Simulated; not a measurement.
Relaxed bulk KCl:

```xyz
2
Lattice="0.0000 3.1465 3.1465 3.1465 0.0000 3.1465 3.1465 3.1465 0.0000" Properties=species:S:1:pos:R:3 pbc="T T T"
K     0.0000    0.0000    0.0000
Cl    3.1465    3.1465    3.1465
```

Miller indices refer to the conventional cell of Fm-3m (No. 225), a = 6.293 Å, b = 6.293 Å, c = 6.293 Å, α = 90.00°, β = 90.00°, γ = 90.00°. The bulk's gap is 5.83 eV.

The (111) slab of 7 planes, 10.9 Å thick with 15 Å of vacuum as cut; outer planes K (top) and K (bottom).

Computed with an electronic-structure code, DFT r2SCAN, scalar-relativistic, plane waves, PAW. Cutoff 500 eV; k points 6×6×1 on the computed 7-atom cell (Γ-centred); Gaussian smearing, width 0.05 eV; no spin polarisation. A dipole correction removes the field between periodic images along c.

The slab isn't stoichiometric (K4Cl3), so its surface energy depends on the chemical potentials; it is given with the excess atoms taken from the element's standard state, a limit at which the compound may itself be unstable, so the figure can be too low. This cut of an insulator is polar or leaves open shells, so the slab is metallic here; real surfaces compensate by reconstruction or adsorbates.

Results for the relaxed slab:

For the relaxed slab, the surface energy with the excess atoms taken from the elements is 0.32 J/m² and the gap of the slab on the mesh is none (metal or semimetal). The work function is 2.79 eV.

Relaxation lowers the energy by 0.002 J/m² a face; the largest move is 0.069 Å.

```csv
plane (bottom to top),atoms,"spacing to next, bulk (Å)",relaxed (Å),change (%)
1,K,1.817,1.864,+2.6
2,Cl,1.817,1.834,+0.9
3,K,1.817,1.821,+0.2
4,Cl,1.817,1.821,+0.2
5,K,1.817,1.834,+0.9
6,Cl,1.817,1.864,+2.6
7,K,,,
```

Spin polarisation was left out, and a magnetic state may lie lower. In some of the runs charge leaks into the vacuum, so their work functions can be off.

Run times: 6 of the runs behind this took 3.4 s to 2 min of wall time each (median 25 s), on one thread of Intel Xeon Platinum 8488C (Sapphire Rapids), where recorded. Of these: r2SCAN cell relaxation (2 atoms), 8.2 s; r2SCAN single point (2 runs, 2 to 7 atoms), 3.4 to 40 s each; r2SCAN relaxation (7 atoms), 2 min. This isn't a like-for-like benchmark. Some hosts were shared, so the times are rough. The program was a development build.
